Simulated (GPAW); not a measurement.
Runs of GPAW 26.7.0 on SrO. Symmetry: Fm-3m, No. 225, cubic system. The conventional cell has a = 5.133 Å, b = 5.133 Å, c = 5.133 Å, α = 90.00°, β = 90.00°, γ = 90.00°. Around Sr (site symmetry m-3m) lie 6 O at 2.57 Å. Around O (site symmetry m-3m) lie 6 Sr at 2.57 Å. 

```csv
task,level,potentials or basis,spin,cell,k mesh,optimizer,fmax,max steps,convergence,band path,gap on the mesh (eV),pressure (GPa),relaxed volume (Å³/atom)
relaxation of cell and atoms,PBEsol+D3(BJ)+ATM,"PAW data sets generated in the run's folder for this functional, pw",off,relaxed,9 × 9 × 9,BFGS,0.02 eV/Å,60,density=1e-05 forces=0.0001,-,3.29,0.1,(b)
band structure,LDA,"the program's PAW data sets (release 1.2.1) made for this functional, pw","SOC, no magnetisation",as given,7 × 7 × 7,-,-,-,-,"GXWKGLUWLK,UX",(a),-3.2,-
relaxation of cell and atoms,PBEsol+D4,"PAW data sets generated in the run's folder for this functional, pw",off,relaxed,9 × 9 × 9,BFGS,0.02 eV/Å,60,density=1e-05 forces=0.0001,-,3.30,0.0,16.72
relaxation of cell and atoms,PBEsol,"PAW data sets generated in the run's folder for this functional, pw",off,relaxed,9 × 9 × 9,BFGS,0.02 eV/Å,60,density=1e-05 forces=0.0001,-,3.31,0.0,-
```

Alike in all rows: cutoff (eV) 800; smearing fermi-dirac 0.05 eV.

Question: Fill in the values left out.

Answer: (a) 3.27; (b) 16.49.

Caveats: the real-space grid changes only in steps as the cell moves (some runs); an odd mesh through Γ misses points on the zone boundary, where band edges often lie (some runs); spin-orbit coupling was added after a scalar SCF, so levels and gaps hold it while energy, forces, pressure and moments don't (some runs); this program's spin-orbit splittings come out too wide for heavy elements (some runs); the mesh misses the band edges, which the band path finds closer together (some runs); the relaxation stopped at its first step, so nothing moved (some runs).

A k mesh can miss the band edges, and rows without SOC leave out spin-orbit coupling on Sr.

Runs at the PBE level aren't shown here.

Run times: 4 timed runs behind this (inputs of 2 atoms) took 17 to 85 s of wall time each, on one thread of Arm Neoverse V1 or Arm Neoverse V2. Among them: PBEsol cell relaxation, 17 s; LDA band structure, 38 s; PBEsol+D4 cell relaxation, 85 s. Each time covers all that its run computed. The hosts were shared with other jobs, which can slow a run.
